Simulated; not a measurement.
Crystal: NiSe (Sederholmite).

```
Se Ni
1.0
     3.66130    0.00000    0.00000
    -1.83065    3.17078    0.00000
     0.00000    0.00000    5.35620
Se Ni
2 2
Cartesian
  1.8307 1.0569 4.0171
  0.0000 2.1139 1.3391
  0.0000 0.0000 2.6781
  0.0000 0.0000 0.0000
```

Base run:

```yaml
Program: an electronic-structure code
Functional: r2SCAN
Potentials_or_basis: built-in PAW
Cutoff: "500 eV (not typed: the program's choice for these potentials)"
k_mesh: 8 × 8 × 5
Occupations: fermi-dirac, width 0.05 eV
Spin: collinear spin, ferromagnetic start
Starting_moments: "[0.0, 0.0, 1.0, 1.0] μB"
```

Its results: band gap on the k mesh 0.09 eV, indirect (least direct gap 0.53 eV); pressure 3.7 GPa; net moment 0.00 μB per cell.

Q: After a change of settings the same cell gave: band gap on the k mesh none (metal or under the smearing width); pressure -6.3 GPa; net moment 0.00 μB per cell. Which change was it?
A. functional from r2SCAN to PBE; cutoff from 500 eV (not typed: the program's choice for these potentials) to 350 eV
B. functional from r2SCAN to PBEsol; cutoff from 500 eV (not typed: the program's choice for these potentials) to 420 eV (not typed: the program's choice for these potentials)
C. functional from r2SCAN to RPBE; cutoff from 500 eV (not typed: the program's choice for these potentials) to 420 eV (not typed: the program's choice for these potentials)
D. functional from r2SCAN to PBE; cutoff from 500 eV (not typed: the program's choice for these potentials) to 420 eV (not typed: the program's choice for these potentials); k mesh from 8 × 8 × 5 to 6 × 6 × 4

A: B.

Caveats: the PAW data sets come from PBE, with cores solved anew for the run's functional, which leaves a small shift of forces and pressure; the starting moments weren't kept; the magnetic or orbital state may not be the lowest (some runs); odd divisions of the mesh miss points on the zone boundary, where band edges often lie, so the gap on the mesh can be too wide (some runs).

Time and hardware: 6 timed runs behind this (inputs of 4 atoms) took 4.7 s to 2.7 min of wall time each (median 15 s), on 2 threads of Arm Neoverse V1 or Arm Neoverse V2. Among them: PBE single point (2 runs), 4.7 to 6.2 s each; RPBE band structure, 14 s; PBEsol band structure, 16 s. Launch command: `dft run input.yaml --threads 2 --pin off --max-ram 5120MiB --backend cpu --events-out ev --progress --plain --runs-dir out`. This isn't a like-for-like benchmark. The hosts were shared, so the times are rough. The program was a development build.
